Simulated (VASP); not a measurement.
Wanted: the native input for a VASP 6.6.1 run.

```yaml
Task: single point
Functional: PBEsol
Potentials_or_basis: VASP PAW PBE potentials, release 64 (Si, N)
Cutoff: 520 eV
k_mesh: 6 × 6 × 4
Occupations: gaussian, width 0.02 eV
Spin: no spin polarisation
Dipole_correction: no
Further_INCAR_settings: LREAL = Auto; ALGO = Fast; EDIFF = 1e-06; NBANDS = 84
```

The structure of Si3N4 lies in POSCAR:

```
Si3N4
1.0
    7.7712327430      0.0000000000      0.0000000000
   -3.8856163715      6.7300849742      0.0000000000
    0.0000000000      0.0000000000      5.6334481312
Si N
12 16
Direct
    0.0825020043      0.5707627296      0.1961761200
    0.4882607253      0.9174979957      0.1961761200
    0.9140818231      0.1675216591      0.9887804381
    0.5707627296      0.0825020043      0.6961761200
    0.0859181769      0.2534398360      0.4887804381
    0.1675216591      0.9140818231      0.4887804381
    0.4292372704      0.5117392747      0.1961761200
    0.7465601640      0.8324783409      0.4887804381
    0.9174979957      0.4882607253      0.6961761200
    0.5117392747      0.4292372704      0.6961761200
    0.8324783409      0.7465601640      0.9887804381
    0.2534398360      0.0859181769      0.9887804381
    0.3442414741      0.3895063598      0.4688977713
    0.0452648857      0.6557585259      0.4688977713
    0.3895063598      0.3442414741      0.9688977713
    0.6104936402      0.9547351143      0.4688977713
    0.0000000000      0.0000000000      0.9895832154
    0.9960610739      0.3151285645      0.7351037071
    0.0000000000      0.0000000000      0.4895832154
    0.6666666667      0.3333333333      0.6396703550
    0.6809325094      0.6848714355      0.2351037071
    0.6557585259      0.0452648857      0.9688977713
    0.9547351143      0.6104936402      0.9688977713
    0.3333333333      0.6666666667      0.1396703550
    0.0039389261      0.3190674906      0.2351037071
    0.3190674906      0.0039389261      0.7351037071
    0.6848714355      0.6809325094      0.7351037071
    0.3151285645      0.9960610739      0.2351037071
```

Measurements of this composition are mostly on another form, of space group No. 176.

The input as run:

INCAR

```
ALGO = Fast ; EDIFF = 1E-6
ENCUT = 520 ; GGA = PS
ISIF = 2 ; ISMEAR = 0
LASPH = T ; LCHARG = F
LREAL = Auto ; LWAVE = F
NBANDS = 84 ; NELM = 100
PREC = Accurate ; SIGMA = 0.02
```

KPOINTS

```
k-points
0
Gamma
  6 6 4
```

Potentials or basis: VASP PAW PBE potentials, release 64 (Si, N).

Command:

```console
$ cat potpaw_PBE.64/Si/POTCAR potpaw_PBE.64/N/POTCAR > POTCAR
$ mpirun -np 1 vasp_std > vasp.out
```

It gave:

* Pressure: 0.2 GPa
* Largest force: 0.013 eV/Å
* Band gap on the k mesh: 4.54 eV, indirect (least direct gap 4.61 eV)

Caveat: the PAW data sets were made with another functional, which shifts forces and pressure a little.

Run time: 11 min on 1 thread of AMD EPYC 9R45 96-Core Processor (Zen 5), with other jobs on the host, peak memory 0.56 GiB.
